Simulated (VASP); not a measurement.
# AlP (F-43m) in VASP: a series of runs, part 2 of 3

VASP 6.6.1.

### 3 Wannier functions by SCDM, PBE

POSCAR

```
AlP
1.0
    0.0000000000      2.7255000000      2.7255000000
    2.7255000000      0.0000000000      2.7255000000
    2.7255000000      2.7255000000      0.0000000000
P Al
1 1
Direct
    0.7500000000      0.7500000000      0.7500000000
    0.0000000000      0.0000000000      0.0000000000
```

INCAR.step1

```
  PREC = Accurate
  ENCUT = 520
  EDIFF = 1E-6
  ISMEAR = 0
  SIGMA = 0.02
  LREAL = False
  LASPH = True
  NELM = 100
  ALGO = Fast
  ISIF = 2
  LWAVE = True
  LCHARG = True
  GGA = PE
```

INCAR.step2

```
  PREC = Accurate
  ENCUT = 520
  EDIFF = 1E-6
  ISMEAR = 0
  SIGMA = 0.02
  LREAL = False
  LASPH = True
  NELM = 100
  ALGO = Fast
  ISIF = 2
  LWAVE = False
  LCHARG = False
  GGA = PE
  ISTART = 1
  ICHARG = 11
  ISYM = -1
  NUM_WANN = 4
  LSCDM = True
```

KPOINTS

```
Automatic mesh
0
Gamma
  4 4 4
```

KPOINTS_OPT

```
path GXWKGLUWLK,UX
12
line-mode
reciprocal
 0.0000000000  0.0000000000  0.0000000000  G
 0.5000000000  0.0000000000  0.5000000000  X

 0.5000000000  0.0000000000  0.5000000000  X
 0.5000000000  0.2500000000  0.7500000000  W

 0.5000000000  0.2500000000  0.7500000000  W
 0.3750000000  0.3750000000  0.7500000000  K

 0.3750000000  0.3750000000  0.7500000000  K
 0.0000000000  0.0000000000  0.0000000000  G

 0.0000000000  0.0000000000  0.0000000000  G
 0.5000000000  0.5000000000  0.5000000000  L

 0.5000000000  0.5000000000  0.5000000000  L
 0.6250000000  0.2500000000  0.6250000000  U

 0.6250000000  0.2500000000  0.6250000000  U
 0.5000000000  0.2500000000  0.7500000000  W

 0.5000000000  0.2500000000  0.7500000000  W
 0.5000000000  0.5000000000  0.5000000000  L

 0.5000000000  0.5000000000  0.5000000000  L
 0.3750000000  0.3750000000  0.7500000000  K

 0.6250000000  0.2500000000  0.6250000000  U
 0.5000000000  0.0000000000  0.5000000000  X
```

KPOINTS_WAN

```
path GXWKGLUWLK,UX
12
line-mode
reciprocal
 0.0000000000  0.0000000000  0.0000000000  G
 0.5000000000  0.0000000000  0.5000000000  X

 0.5000000000  0.0000000000  0.5000000000  X
 0.5000000000  0.2500000000  0.7500000000  W

 0.5000000000  0.2500000000  0.7500000000  W
 0.3750000000  0.3750000000  0.7500000000  K

 0.3750000000  0.3750000000  0.7500000000  K
 0.0000000000  0.0000000000  0.0000000000  G

 0.0000000000  0.0000000000  0.0000000000  G
 0.5000000000  0.5000000000  0.5000000000  L

 0.5000000000  0.5000000000  0.5000000000  L
 0.6250000000  0.2500000000  0.6250000000  U

 0.6250000000  0.2500000000  0.6250000000  U
 0.5000000000  0.2500000000  0.7500000000  W

 0.5000000000  0.2500000000  0.7500000000  W
 0.5000000000  0.5000000000  0.5000000000  L

 0.5000000000  0.5000000000  0.5000000000  L
 0.3750000000  0.3750000000  0.7500000000  K

 0.6250000000  0.2500000000  0.6250000000  U
 0.5000000000  0.0000000000  0.5000000000  X
```

Potentials or basis: VASP PAW PBE potentials, release 64 (P, Al).

Run with:

```bash
$ cat potpaw_PBE.64/P/POTCAR potpaw_PBE.64/Al/POTCAR > POTCAR
$ cp INCAR.step1 INCAR
$ mpirun -np 1 vasp_std > vasp.out
$ cp INCAR.step2 INCAR
$ mpirun -np 1 vasp_std > vasp.out
```

OUTCAR:

```text
PREC = Accurate
   ENCUT = 520
   EDIFF = 1E-6
   ISMEAR = 0
   LREAL = False
   LASPH = True
   NELM = 100
   ISIF = 2
   GGA = PE
   ISTART = 1
   ICHARG = 11
   ISYM = -1

 ion  position               nearest neighbor table
   1  0.750  0.750  0.750-   2 2.36   2 2.36   2 2.36   2 2.36
   2  0.000  0.000  0.000-   1 2.36   1 2.36   1 2.36   1 2.36

IMPORTANT INFORMATION: All symmetrisations will be switched off!
NOSYMM: (Re-)initialisation of all symmetry stuff for point group C_1.

[... 419 lines left out ...]
  FORCE on cell =-STRESS in cart. coord.  units (eV):
  Direction    XX          YY          ZZ          XY          YZ          ZX
  --------------------------------------------------------------------------------------
  -------------------------------------------------------------------------------------
  Total        0.7707338      0.7707934      0.7707106     -0.0000626     -0.0000056      0.0000044
  in kB       30.4962488     30.4986072     30.4953321     -0.0024766     -0.0002224      0.0001751
  external PRESSURE =      30.4967294 kB  Pullay stress =       0.0000000 kB

 VOLUME and BASIS-vectors are now :
 -----------------------------------------------------------------------------
  energy-cutoff  :      520.00
  volume of cell :       40.49
      direct lattice vectors                 reciprocal lattice vectors
     0.000000000  2.725500000  2.725500000    -0.183452578  0.183452578  0.183452578
     2.725500000  0.000000000  2.725500000     0.183452578 -0.183452578  0.183452578
     2.725500000  2.725500000  0.000000000     0.183452578  0.183452578 -0.183452578

 POSITION                                       TOTAL-FORCE (eV/Angst)
 -----------------------------------------------------------------------------------
      4.08825      4.08825      4.08825         0.000011      0.000013      0.000121
      0.00000      0.00000      0.00000        -0.000011     -0.000013     -0.000121
 -----------------------------------------------------------------------------------
    total drift:                                0.000015     -0.000002      0.000155

  FREE ENERGIE OF THE ION-ELECTRON SYSTEM (eV)
  ---------------------------------------------------
  free  energy   TOTEN  =       -10.2706800392 eV

  energy  without entropy=      -10.2706800392  energy(sigma->0) =      -10.27068004
```

Results:

```yaml
Band_gap_on_the_k_mesh: 1.55 eV, indirect (least direct gap 3.34 eV)
Band_gap_along_the_path: 1.55 eV, indirect (least direct gap 3.34 eV)
RMS_miss_of_the_Wannier_bands: 0.090 eV
```

Levels at the corners of the path, in eV from the valence-band top:
| point | band 1 | band 2 | band 3 | band 4 | band 5 | band 6 | band 7 | band 8 |
| --- | --- | --- | --- | --- | --- | --- | --- | --- |
| Γ | -11.54 | 0.00 | 0.00 | 0.00 | 3.34 | 4.54 | 4.54 | 4.54 |
| X | -9.17 | -5.34 | -2.12 | -2.12 | 1.55 | 2.44 | 11.10 | 11.10 |
| X | -9.17 | -5.34 | -2.12 | -2.12 | 1.55 | 2.44 | 11.10 | 11.10 |
| W | -9.12 | -4.95 | -3.20 | -2.84 | 4.31 | 5.95 | 6.13 | 6.38 |
| W | -9.12 | -4.95 | -3.20 | -2.84 | 4.31 | 5.95 | 6.13 | 6.38 |
| K | -9.20 | -5.06 | -3.45 | -1.75 | 2.41 | 5.11 | 8.47 | 8.77 |
| K | -9.20 | -5.06 | -3.45 | -1.75 | 2.41 | 5.11 | 8.47 | 8.77 |
| Γ | -11.54 | 0.00 | 0.00 | 0.00 | 3.34 | 4.54 | 4.54 | 4.54 |
| Γ | -11.54 | 0.00 | 0.00 | 0.00 | 3.34 | 4.54 | 4.54 | 4.54 |
| L | -9.84 | -5.57 | -0.77 | -0.77 | 2.82 | 4.80 | 4.80 | 8.27 |
| L | -9.84 | -5.57 | -0.77 | -0.77 | 2.82 | 4.80 | 4.80 | 8.27 |
| U | -9.20 | -5.06 | -3.45 | -1.75 | 2.41 | 5.11 | 8.47 | 8.77 |
| U | -9.20 | -5.06 | -3.45 | -1.75 | 2.41 | 5.11 | 8.47 | 8.77 |
| W | -9.12 | -4.95 | -3.20 | -2.84 | 4.31 | 5.95 | 6.13 | 6.38 |
| W | -9.12 | -4.95 | -3.20 | -2.84 | 4.31 | 5.95 | 6.13 | 6.38 |
| L | -9.84 | -5.57 | -0.77 | -0.77 | 2.82 | 4.80 | 4.80 | 8.27 |
| L | -9.84 | -5.57 | -0.77 | -0.77 | 2.82 | 4.80 | 4.80 | 8.27 |
| K | -9.20 | -5.06 | -3.45 | -1.75 | 2.41 | 5.11 | 8.47 | 8.77 |
| U | -9.20 | -5.06 | -3.45 | -1.75 | 2.41 | 5.11 | 8.47 | 8.77 |
| X | -9.17 | -5.34 | -2.12 | -2.12 | 1.55 | 2.44 | 11.10 | 11.10 |

Caveat: the k mesh is coarse (spacing up to 0.50 Å⁻¹), so the values aren't converged. As with any semilocal functional, this PBE gap is likely too small.

### 4 Time-dependent Hartree-Fock spectrum, HSE06

POSCAR is that of step 3.

INCAR.step1

```
ALGO = Normal ; EDIFF = 1E-5
ENCUT = 520 ; GGA = PE
ISIF = 2 ; ISMEAR = 0
LASPH = True ; LCHARG = False
LREAL = False ; LWAVE = True
NELM = 100 ; PREC = Accurate
SIGMA = 0.02
```

INCAR.step2

```
ALGO = Normal ; EDIFF = 1E-7
ENCUT = 520 ; GGA = PE
HFSCREEN = 0.2 ; ISIF = 2
ISMEAR = 0 ; ISTART = 1
LASPH = True ; LCHARG = False
LHFCALC = True ; LREAL = False
LWAVE = True ; NELM = 100
PREC = Accurate ; PRECFOCK = Normal
SIGMA = 0.01
```

INCAR.step3

```
ALGO = Exact ; EDIFF = 1E-7
ENCUT = 520 ; GGA = PE
HFSCREEN = 0.2 ; ISIF = 2
ISMEAR = 0 ; ISTART = 1
LASPH = True ; LCHARG = False
LHFCALC = True ; LOPTICS = True
LREAL = False ; LWAVE = True
NBANDS = 20 ; NELM = 1
PREC = Accurate ; PRECFOCK = Normal
SIGMA = 0.01
```

INCAR.step4

```
ALGO = TDHF ; ANTIRES = 0
EDIFF = 1E-7 ; ENCUT = 520
GGA = PE ; HFSCREEN = 0.2
ISIF = 2 ; ISMEAR = 0
ISTART = 1 ; LASPH = True
LCHARG = False ; LHFCALC = True
LREAL = False ; LWAVE = False
NBANDS = 20 ; NBANDSO = 3
NBANDSV = 4 ; NBSEEIG = 10
PREC = Accurate ; PRECFOCK = Normal
SIGMA = 0.01
```

KPOINTS

```
k-points
0
Gamma
  4 4 4
```

Potentials or basis: VASP PAW PBE potentials, release 64 (P, Al).

Run with:

```bash
$ cat potpaw_PBE.64/P/POTCAR potpaw_PBE.64/Al/POTCAR > POTCAR
$ cp INCAR.step1 INCAR
$ mpirun -np 1 vasp_std > vasp.out
$ cp INCAR.step2 INCAR
$ mpirun -np 1 vasp_std > vasp.out
$ cp INCAR.step3 INCAR
$ mpirun -np 1 vasp_std > vasp.out
$ cp INCAR.step4 INCAR
$ mpirun -np 1 vasp_std > vasp.out
```

OUTCAR:

```text
EDIFF = 1E-7
   ENCUT = 520
   GGA = PE
   HFSCREEN = 0.2
   ISIF = 2
   ISMEAR = 0
   ISTART = 1
   LASPH = True
   LHFCALC = True
   LREAL = False
   PREC = Accurate
   PRECFOCK = Normal

 ion  position               nearest neighbor table
   1  0.750  0.750  0.750-   2 2.36   2 2.36   2 2.36   2 2.36
   2  0.000  0.000  0.000-   1 2.36   1 2.36   1 2.36   1 2.36

  LATTYP: Found a face centered cubic cell.
 ALAT       =     5.4510000000

  Lattice vectors:

 A1 = (   0.0000000000,   2.7255000000,   2.7255000000)
 A2 = (   2.7255000000,   0.0000000000,   2.7255000000)
 A3 = (   2.7255000000,   2.7255000000,   0.0000000000)

Analysis of symmetry for initial positions (statically):
=====================================================================
 Subroutine PRICEL returns:
 Original cell was already a primitive cell.

 Routine SETGRP: Setting up the symmetry group for a
 face centered cubic supercell.

 Subroutine GETGRP returns: Found 24 space group operations
 (whereof 24 operations were pure point group operations)
 out of a pool of 48 trial point group operations.

The static configuration has the point symmetry T_d .

Analysis of symmetry for dynamics (positions and initial velocities):
=====================================================================
 Subroutine PRICEL returns:
 Original cell was already a primitive cell.

 Routine SETGRP: Setting up the symmetry group for a
 face centered cubic supercell.

 Subroutine GETGRP returns: Found 24 space group operations
 (whereof 24 operations were pure point group operations)
 out of a pool of 48 trial point group operations.

The dynamic configuration has the point symmetry T_d .

 Subroutine INISYM returns: Found 24 space group operations
 (whereof 24 operations are pure point group operations),
 and found     1 'primitive' translations

----------------------------------------------------------------------------------------

                                     Primitive cell

  volume of cell :      40.4919
[... 41 lines left out ...]

 Found      8 irreducible k-points:

 Following reciprocal coordinates:
            Coordinates               Weight
  0.000000  0.000000  0.000000      1.000000
  0.250000  0.000000  0.000000      8.000000
  0.500000  0.000000  0.000000      4.000000
  0.250000  0.250000  0.000000      6.000000
  0.500000  0.250000  0.000000     24.000000
 -0.250000  0.250000  0.000000     12.000000
  0.500000  0.500000  0.000000      3.000000
 -0.250000  0.500000  0.250000      6.000000
   k-points           NKPTS =      8   k-points in BZ     NKDIM =     64   number of bands    NBANDS=     20
   number of dos      NEDOS =    301   number of ions     NIONS =      2
   total plane-waves  NPLWV =  27000
   dimension x,y,z NGX =    30 NGY =   30 NGZ =   30
   dimension x,y,z NGXF=    60 NGYF=   60 NGZF=   60
   ions per type =               1   1
   NGX,Y,Z   is equivalent  to a cutoff of  12.94, 12.94, 12.94 a.u.
   NGXF,Y,Z  is equivalent  to a cutoff of  25.88, 25.88, 25.88 a.u.
 SYSTEM =  unknown system
   PREC   = accura    normal or accurate (medium, high low for compatibility)
   ISTART =      1    job   : 0-new  1-cont  2-samecut
   ICHARG =      0    charge: 1-file 2-atom 10-const
   ISPIN  =      1    spin polarized calculation?
   LNONCOLLINEAR =      F non collinear calculations
   LSORBIT =      F    spin-orbit coupling
   LASPH  =      T    aspherical Exc in radial PAW
   ENCUT  =  520.0 eV  38.22 Ry    6.18 a.u.   7.17  7.17  7.17*2*pi/ulx,y,z
   NELM   =     60;   NELMIN=  2; NELMDL=  0     # of ELM steps
   EDIFF  = 0.1E-06   stopping-criterion for ELM
   LREAL  =      F    real-space projection
   EDIFFG = 0.1E-05   stopping-criterion for IOM
   NSW    =      0    number of steps for IOM
   IBRION =     -1    ionic relax: 0-MD 1-quasi-New 2-CG
   NFREE  =      0    steps in history (QN), initial steepest desc. (CG)
   ISIF   =      2    stress and relaxation
   ISYM   =      3    0-nonsym 1-usesym 2-fastsym
   POTIM  = 0.5000    time-step for ionic-motion
   TEBEG  =    0.0;   TEEND  =   0.0 temperature during run
   PSTRESS=    0.0 pullay stress
   NELECT =       8.0000    total number of electrons
   NUPDOWN=      -1.0000    fix difference up-down
   EMIN   =  10.00;   EMAX   =-10.00  energy-range for DOS
   EFERMI =   0.00;   METHOD = LEGACY
   ISMEAR =     0;   SIGMA  =   0.01  broadening in eV -4-tet -1-fermi 0-gaus
   EFERMI_NEDOS =   21; number of points for ismear=-14 and -15
   IALGO  =     38    algorithm
   IMIX   =      1    mixing-type and parameters
     AMIX     =   0.40;   BMIX     =  1.00
     AMIX_MAG =   1.60;   BMIX_MAG =  1.00
  volume/ion in A,a.u.               =      20.25       136.63
  Fermi-wavevector in a.u.,A,eV,Ry     =   0.953488  1.801831 12.369596  0.909140
  Thomas-Fermi vector in A             =   2.082148
   LORBIT       =      0    0 simple, 1 ext, 2 COOP (PROOUT), +10 PAW based schemes
   GGA     = PE    functional components
   LHFCALC =     T    Hartree Fock is set to
   PRECFOCK=normal    Normal, Fast or Accurate (Low or Medium for compatibility)
   ENCUT4O =  -1.0   cutoff for four orbital integrals eV
   NKREDX  =     1    reduce k-point grid by
   NKREDY  =     1    reduce k-point grid by
   NKREDZ  =     1    reduce k-point grid by
   AEXX    =    1.0000 exact exchange contribution
   HFSCREEN=    0.0000 screening length (either q_TF or 0.3 A-1)
   HFSCREENC=   0.2000 screening length for correlation (either q_TF or 0.3 A-1)
   ENCUTFOCK=  -1.0 apply spherical cutoff to Coloumb kernel
   IVDW    =     0    specifies the selected vdW correction
   LEPSILON=     F    determine dielectric tensor
   LRPA    =     F    only Hartree local field effects (RPA)
   LRPAFORCE           =     F    calculate RPA forces
   ENCUTGW             = 346.7    cutoff for response function in eV
   ENCUTGWSOFT         = 277.3    soft cutoff for Coulomb kernel in GW response function in eV
   ENCUTLF             =  -1.0    cutoff for local field effects
   NELMGW              =     1    number of iterations in solving QP/BSE equation
   NELMHF              =     1    number of iterations in the inner HF iteration
   NKREDLFX            =     1    NKREDLFY  =   1   NKREDLFZ  =   1
 non-spin polarized calculation
 Gauss-broadening in eV      SIGMA  =   0.01
  energy-cutoff  :      520.00
  volume of cell :       40.49
 maximum number of plane-waves:      1106
 NGX is ok and might be reduce to    30
  NGX = 24; NGY = 24; NGZ = 24
 maximum number of plane-waves:       609

 BSE (scaLAPACK) attempting allocation of   0.009 Gbyte  rank=    768

=======================================================================
```

OUTCAR.step1:

```text
EDIFF = 1E-5
   ENCUT = 520
   GGA = PE
   ISIF = 2
   ISMEAR = 0
[... 292 lines left out ...]
 -----------------------------------------------------------------------------------
      4.08825      4.08825      4.08825         0.000000     -0.000000     -0.000000
      0.00000      0.00000      0.00000         0.000000      0.000000      0.000000
 -----------------------------------------------------------------------------------
    total drift:                                0.000000      0.000000      0.000000

  FREE ENERGIE OF THE ION-ELECTRON SYSTEM (eV)
  ---------------------------------------------------
  free  energy   TOTEN  =       -10.2706792546 eV

  energy  without entropy=      -10.2706792546  energy(sigma->0) =      -10.27067925
```

Dielectric function (mean over the directions given):
```
energy (eV)  real part  imaginary part
       0.30       9.30            0.02
       0.89       9.54            0.06
       1.48      10.08            0.12
       2.14      11.22            0.23
       2.73      13.09            0.44
       3.39      17.78            1.17
       3.99      33.43            7.75
       4.65      -9.09           26.78
       5.24     -17.48           31.52
       5.90      -7.99            3.02
       6.49       3.39           13.73
       7.08      -7.72            1.49
       7.75      -2.35            1.88
       8.34      -3.84            1.91
       9.00      -0.68            1.92
       9.59      -0.89            1.90
      10.26      -1.25            2.70
      10.85      -1.80            4.05
      11.51      -2.17            1.58
      12.10      -3.16            0.87
      12.69      -1.97            0.36
      13.36      -1.14            0.47
      13.95      -1.15            0.09
      14.61      -0.75            0.06
      15.20      -0.57            0.04
      15.87      -0.38            0.03
      16.46      -0.24            0.02
      17.12      -0.11            0.02
      17.71      -0.02            0.01
      18.38       0.07            0.01
```

Lowest excitation energies (eV) and strengths:
| energy | strength |
| --- | --- |
| 4.207 | 18.5 |
| 4.207 | 18.5 |
| 4.207 | 18.5 |
| 4.413 | 33.4 |
| 4.413 | 33.4 |
| 4.413 | 33.4 |
| 4.433 | 0 |
| 4.433 | 0 |
| 4.433 | 0 |
| 4.435 | 0 |

Caveat: the k mesh is coarse (spacing up to 0.50 Å⁻¹), so the values aren't converged, least of all with exact exchange; spectra need much finer meshes, so this one isn't converged; the PAW data sets were made with another functional, which shifts forces and pressure a little.

(Part 2 of 3 ends here.)
